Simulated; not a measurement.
# In2Au: convergence with smearing width

Input of the first run (smearing width 0.3 eV); the others differ in this setting and in those tied to it:

The input input.yaml:

```yaml
crystal:
  lattice:
    - [0.0, 3.251, 3.251]
    - [3.251, 0.0, 3.251]
    - [3.251, 3.251, 0.0]
  atoms:
    - { symbol: Au, position: [0.0, 0.0, 0.0] }
    - { symbol: In, position: [0.75, 0.75, 0.75] }
    - { symbol: In, position: [0.25, 0.25, 0.25] }
hamiltonian:
  xc: pbe
  pseudopotentials: { kind: paw }
kpoints:
  mp_grid: { grid: [6, 6, 6] }
scf:
  occupations: { method: fermi_dirac, width: 0.3 }
output:
  forces: true
  stress: true
  eigenvalues: true
```

Potentials or basis: built-in PAW.

Launch:

```bash
$ dft run input.yaml --threads 2 --pin off --max-ram 5632MiB --backend cpu --events-out ev --progress --plain --runs-dir out
```

Hardware: 2 threads of Arm Neoverse V2 (shared host).

Problem. The values tried are 0.3 eV, 0.2 eV, 0.15 eV, 0.1 eV, 0.05 eV, 0.025 eV, 0.01 eV, 0.005 eV, loosest first. From which on does the energy stay within 1 meV/atom of the tightest run that finished?

Solution. From 0.05 eV on.

| smearing width | energy less the tightest run, at zero smearing (meV/atom) | pressure (GPa) | SCF cycles | CPU time (s) | peak memory (GiB) |
| --- | --- | --- | --- | --- | --- |
| 0.3 eV | -3.77 | 6.25 | 6 | 1.9 | 0.33 |
| 0.2 eV | -4.78 | 6.10 | 7 | 1.9 | 0.33 |
| 0.15 eV | -3.96 | 6.08 | 7 | 1.9 | 0.33 |
| 0.1 eV | -2.24 | 6.10 | 6 | 1.8 | 0.33 |
| 0.05 eV | -0.49 | 6.08 | 6 | 1.7 | 0.33 |
| 0.025 eV | -0.16 | 6.01 | 6 | 1.8 | 0.33 |
| 0.01 eV | -0.08 | 5.98 | 6 | 1.7 | 0.33 |
| 0.005 eV | 0.00 | 5.98 | 6 | 1.8 | 0.33 |

Against the tightest run, the pressure stays within 0.1 GPa from 0.025 eV on. Narrower smearing needs a denser k mesh, so at a fixed mesh the narrowest width isn't the most accurate. The tightest run that finished is the yardstick and may itself not be fully converged.

Spin-orbit coupling is left out, which matters for the levels of Au.
